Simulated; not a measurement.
The system is MgAu.

```
Au Mg
1.0
     3.25900    0.00000    0.00000
     0.00000    3.25900    0.00000
     0.00000    0.00000    3.25900
Au Mg
1 1
Direct
  0.00000 0.00000 0.00000
  0.50000 0.50000 0.50000
```

```yaml
Program: an electronic-structure code
Task: single point
Functional: PBEsol
Potentials_or_basis: all-electron LAPW, scalar-relativistic
Cutoff: 206 eV (chosen from the basis error)
Basis_error_allowed: 0.001 eV/atom
k_mesh: 8 × 8 × 8
Occupations: fermi-dirac, width 0.05 eV
Spin: no spin polarisation
```

On this cell: pressure 0.2 GPa; largest force zero by symmetry; band gap on the k mesh none (metal or under the smearing width).

The same run follows on a disturbed copy (atoms moved at random, drawn with an rms of 0.05 Å):

```
Au Mg
1.0
     3.25900    0.00000    0.00000
     0.00000    3.25900    0.00000
     0.00000    0.00000    3.25900
Au Mg
1 1
Cartesian
  0.0715 0.0722 -0.0322
  1.6048 1.6804 1.6300
```

Q: What does the disturbed cell give?

A: The energy (extrapolated to zero smearing) moves by +9.0 meV/atom; pressure 0.6 GPa; largest force 0.347 eV/Å; band gap on the k mesh none (metal or under the smearing width).

Forces in eV/Å, atoms in the order of the input:
```
Au  -0.320 -0.073  0.112
Mg   0.320  0.073 -0.112
```

Stress tensor (GPa, compression positive):
```
 0.41  0.13 -0.20
 0.13  0.66 -0.05
-0.20 -0.05  0.64
```

Time and hardware: of two timed runs behind this (PBEsol single point; inputs of 2 atoms), the shorter took 10 s of wall time and the longer 1.8 min, on one thread of AMD EPYC 7R43 (Zen 3). Launch command: `dft run input.yaml --threads 1 --pin off --max-ram 3072MiB --backend cpu --events-out ev --progress --plain --runs-dir out`. The hosts were shared with other jobs. The program was a development build.
